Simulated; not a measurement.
Runs of the program on Ga2CoS4. Symmetry: I-4, No. 82, tetragonal system. The conventional cell has a = 5.292 Å, b = 5.292 Å, c = 10.514 Å, α = 90.00°, β = 90.00°, γ = 90.00°. Ga (site symmetry -4) is surrounded by 4 S at 2.31 Å. Ga (site symmetry -4) is surrounded by 4 S at 2.32 Å. Around Co (site symmetry -4) lie 4 S at 2.27 Å. S (site symmetry 1) has 1 Co at 2.27 Å and 2 Ga at 2.31 to 2.32 Å as nearest neighbours. The cell comes from a database or a generator and needn't be the stable form of this composition.

```csv
task,spin,cell,k mesh,smearing,target pressure (GPa),points for each segment of the path,gap on the mesh (eV),pressure (GPa),moment (μB),largest force (eV/Å)
relaxation of cell and atoms,"collinear, ferromagnetic start",relaxed to 10 GPa,5 × 5 × 5,fermi-dirac 0.05 eV,10,-,0.31,10.0,3.00,-
relaxation of the atoms,"collinear, ferromagnetic start",atoms relaxed from: strained by -4 %,5 × 5 × 5,fermi-dirac 0.05 eV,-,-,(b),2.1,3.00,-
relaxation of the atoms,"collinear, ferromagnetic start",atoms relaxed,5 × 5 × 5,fermi-dirac 0.05 eV,-,-,0.63,0.2,3.00,0.01
band structure,"collinear, random start","atoms moved at random, drawn with an rms of 0.15 Å",7 × 7 × 7,fermi-dirac 0.1 eV,-,10,(a),1.8,3.00,2.73
```

Alike in all rows: level PBE; potentials or basis built-in PAW; cutoff (eV) 420.

Q: Estimate the missing entries.

A: (a) 0.56; (b) 0.60.

Caveats: a cell with one magnetic atom can't hold antiferromagnetic order, which such compounds often take; odd divisions of the mesh miss points on the zone boundary, where band edges often lie, so the gap on the mesh can be too wide (some runs); the thresholds are loose for stress (some runs); the plane-wave basis is chosen anew once the cell has moved, so the energies of steps on either side of that aren't comparable (some runs); forces of over 1 eV/Å show positions far from the minimum, so gaps and moduli don't describe the material at rest (some runs).

A k mesh can miss the band edges, and the runs leave out spin-orbit coupling on Ga.

Wall time of the runs with 7 atoms in the input: PBE relaxation (2 runs), 16 to 61 s each on 4 threads of Arm Neoverse V2; PBE cell relaxation, 53 s on 4 threads of Arm Neoverse V2; PBE band structure, 2.9 min on 4 threads of Arm Neoverse V1. Launch command: `dft run input.yaml --threads 4 --pin off --max-ram 11264MiB --backend cpu --events-out ev --progress --plain --runs-dir out`. This isn't a like-for-like benchmark. The hosts were shared, and the program was a development build.
